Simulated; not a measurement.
## Na$_{3}$MoO$_{3}$F$_{3}$: settings compared

input.yaml:

```yaml
crystal:
  lattice:
    - [0.0, -3.253256, 4.680222]
    - [2.74888, -1.739925, -4.680222]
    - [5.909342, 0.0, 0.0]
  atoms:
    - { symbol: Na, position: [0.2275, 0.455, 0.3175] }
    - { symbol: F, position: [0.8246, 0.9566, 0.6908] }
    - { symbol: F, position: [0.3526, 0.1772, 0.6908] }
    - { symbol: F, position: [0.132, 0.4846, 0.6908] }
    - { symbol: O, position: [0.2542, 0.1548, 0.1533] }
    - { symbol: O, position: [0.6919, 0.9461, 0.1533] }
    - { symbol: O, position: [0.9006, 0.5925, 0.1533] }
    - { symbol: Mo, position: [0.0, 0.0, 0.0] }
    - { symbol: Na, position: [0.7349, 0.4698, 0.7953] }
    - { symbol: Na, position: [0.51, 0.02, 0.47] }
  symmetry: { tolerance: 0.0003 }
kpoints:
  mp_grid: { grid: [5, 5, 5], shift: [0, 0, 0] }
magnetization:
  spin_polarized: false
scf:
  occupations: { method: fermi_dirac }
hamiltonian:
  pseudopotentials: { kind: paw }
  xc: pbe
basis:
  ecutwfc: 420
output:
  forces: true
  stress: true
  eigenvalues: true
```

Run with:

```bash
dft run input.yaml --threads 1 --pin off --max-ram 2560MiB --backend cpu --events-out ev --progress --plain --runs-dir out
```

Origin of the cell: a database entry, scaled a little.

The smearing width isn't typed, so it takes its default of 0.1 eV.

Output of this run (shortened):

```
SCF iter   1: F=—  HF=-13551.307994 eV  Δρ=1.56e-3  dr2=1.54e-3  defer=7
SCF iter   2: F=—  HF=-13551.309340 eV  Δρ=8.33e-4  dr2=3.53e-4  defer=26
SCF iter   3: F=—  HF=-13551.309795 eV  Δρ=4.31e-4  dr2=2.06e-4  defer=9
SCF iter   4: F=—  HF=-13551.309927 eV  Δρ=1.85e-4  dr2=5.07e-5  defer=9
SCF iter   5: F=—  HF=-13551.309942 eV  Δρ=4.33e-5  dr2=2.29e-6  defer=9
SCF iter   6: F=—  HF=-13551.309944 eV  Δρ=1.52e-5  dr2=2.84e-7  defer=9
SCF iter   7: F=-13551.309944 eV  HF=-13551.309944 eV  Δρ=4.06e-6  dr2=2.66e-8
SCF 1 converged in 7 iterations: F = -13551.309944 eV  dr2 = 2.66e-8
SCF converged after 7 iterations
Free energy (F): -13551.309944 eV
Harris-Foulkes:  -13551.309944 eV  (|F-HF|=8.16e-9)
Internal energy: -13551.309944 eV  (E = F + TS)
E sigma→0 (E₀):  -13551.309944 eV
Entropy (-TS):   -0.000000 eV (-0.000 meV/atom)
Fermi energy:    4.655079 eV
--- Per-component energies (eV) ---
  E_band       = -1053.056367
  E_kinetic    = 1942.350548
  E_local      = -8206.995393  (includes V_loc(G=0)·N_el)
  E_nonlocal   = 848.451451
  E_hartree    = 2947.970931
  E_xc         = -761.114103
  E_vxc        = -967.967306  (∫ρ·V_xc dr)
  E_paw        = -5063.649345  (= ΣΔE_a)
  E_vpaw       = -564.850739  (= ΣTr[D̂ρ^β])
  E_aug_tail   = 0.013513  (compensation charges beyond the density's cutoff)
  E_ewald      = -5258.337546
  E_smearing   = -0.000000  (= −TS)
  Σ components = -13551.309944   (vs F -13551.309944, Δ=0.00e0)
--- Forces (eV/Å), atoms counted from 1 ---
  atom   1  Na    -0.006955    -0.003829    -0.002661
  atom   2  F      0.051322     0.002947     0.031952
  atom   3  F      0.053622     0.026798    -0.008372
[… 2 lines left out …]
  atom   6  O     -0.427996    -0.546210     0.648959
  atom   7  O      0.124252    -0.585172    -0.738112
  atom   8  Mo     0.763086     0.420100     0.292014
  atom   9  Na     0.097747     0.053812     0.037405
  atom  10  Na     0.005423     0.002986     0.002075
  max |Σ_I F_I| component: 9.72e-6 eV/Å
--- Stress (GPa, compression-positive) ---
       -1.212940       0.503220       0.349791
        0.503220      -1.849972       0.192570
        0.349791       0.192570      -1.993152
  P = ⅓ Tr σ = -1.6854 GPa (-16.854 kbar)
```

The same input was run again with these changes:

1. `basis.ecutwfc` 420 → "400 eV"; `scf.mixing.preconditioner` default → kerker; `scf.occupations.method` fermi_dirac → tetrahedron_uncorrected
2. `hamiltonian.xc` pbe → revpbe; `basis.xc_grid` default → 1; `hamiltonian.hubbard` default → { sites: [{ species: Mo, l: d, u_eff: 8.0 }], double_counting: amf }
3. `accuracy` default → low

```json
{"run": "base", "end": "converged", "SCF iterations": "7", "P (GPa)": "-1.69", "max force component (eV/Å)": "0.763", "moment (μB)": "–", "ΔE(σ→0) (meV/atom)": "0"}
{"run": "1", "end": "converged", "SCF iterations": "8", "P (GPa)": "-1.69", "max force component (eV/Å)": "0.764", "moment (μB)": "–", "ΔE(σ→0) (meV/atom)": "5.06"}
{"run": "2", "end": "converged", "SCF iterations": "11", "P (GPa)": "0.89", "max force component (eV/Å)": "0.845", "moment (μB)": "–", "ΔE(σ→0) (meV/atom)": "–"}
{"run": "3", "end": "converged", "SCF iterations": "7", "P (GPa)": "-1.69", "max force component (eV/Å)": "0.763", "moment (μB)": "–", "ΔE(σ→0) (meV/atom)": "0.00"}
```

Energies are compared only where functional, datasets, charge and starting cell are the same.

Run 1: the cutoff lies below the datasets' advice.
Run 2: forces of this functional can be a tenth off on datasets made under PBE.

The base run took 12 s on 1 thread of Arm Neoverse V2, on a shared host, peak memory 0.41 GiB, from the program's own first density.
